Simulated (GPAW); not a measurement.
Runs of GPAW 26.7.0 on ZnS (Wurtzite-2H). It takes space group P6_3mc (No. 186, hexagonal). The conventional cell has a = 3.811 Å, b = 3.811 Å, c = 6.234 Å, α = 90.00°, β = 90.00°, γ = 120.00°. Zn (site symmetry 3m) is surrounded by 4 S at 2.31 to 2.40 Å. S (site symmetry 3m) has 4 Zn at 2.31 to 2.40 Å as nearest neighbours. 

| task | level | potentials or basis | cell | band path | band points | optimizer | fmax | max steps | gap on the mesh (eV) | pressure (GPa) | relaxed volume (Å³/atom) | largest force (eV/Å) |
| --- | --- | --- | --- | --- | --- | --- | --- | --- | --- | --- | --- | --- |
| band structure | TASK | GPAW PAW data sets (gpaw-data 1.2.1), pw | as given | GMKGALHA,LM,KH | 60 | - | - | - | 3.97 | 5.6 | - | 0.32 |
| relaxation of cell and atoms | r4SCAN | GPAW PAW data sets (gpaw-data 1.2.1), pw | relaxed | - | - | BFGS | 0.02 eV/Å | 60 | 2.78 | 0.0 | 19.34 | 0.01 |
| relaxation of cell and atoms | SCAN | GPAW PAW data sets (gpaw-data 1.2.1), pw | relaxed | - | - | BFGS | 0.01 eV/Å | 100 | 2.76 | 0.0 | 19.39 | 0.01 |
| band structure | LDA | PAW data sets generated in the run's folder for this functional, pw | as given | GMKGALHA,LM,KH | 100 | - | - | - | (a) | -4.3 | - | 0.29 |
| relaxation of cell and atoms | r2SCAN+D3(BJ) | GPAW PAW data sets (gpaw-data 1.2.1), pw | relaxed | - | - | BFGS | 0.05 eV/Å | 40 | (b) | 0.1 | 19.14 | 0.01 |
| relaxation of cell and atoms | r2SCAN | GPAW PAW data sets (gpaw-data 1.2.1), pw | relaxed | - | - | BFGS | 0.02 eV/Å | 40 | 2.82 | 0.1 | 19.45 | 0.01 |
| relaxation of cell and atoms | PBEsol+D3 | PAW data sets generated in the run's folder for this functional, pw | relaxed | - | - | BFGS | 0.05 eV/Å | 40 | 2.29 | 0.1 | 18.70 | 0.01 |
| band structure | SCAN | GPAW PAW data sets (gpaw-data 1.2.1), pw | as given | GMKGALHA,LM,KH | 60 | - | - | - | 2.75 | -0.7 | - | 0.32 |

Alike in all rows: no spin polarisation; k mesh 6 × 6 × 3; cutoff (eV) 600; smearing fermi-dirac 0.05 eV.

Estimate the missing entries.

(a) 1.99; (b) 2.90.

Caveats: the PAW data sets were made with another functional, which shifts forces and pressure a little (some runs); the real-space grid changes only in steps as the cell moves (some runs); an odd mesh through Γ misses points on the zone boundary, where band edges often lie (some runs).

Not every run made on this cell is shown here.

Run times: 8 timed runs behind this (inputs of 4 atoms) needed 81 s to 33 min of wall time each (median 11 min), on one thread of various Arm Neoverse and Intel Xeon processors. For example: PBEsol+D3 cell relaxation, 81 s; LDA band structure, 2.5 min; SCAN band structure, 6.2 min; r2SCAN+D3(BJ) cell relaxation, 15 min; SCAN cell relaxation, 30 min; r4SCAN cell relaxation, 33 min. This isn't a like-for-like benchmark. The hosts were shared with other jobs, which can slow a run.
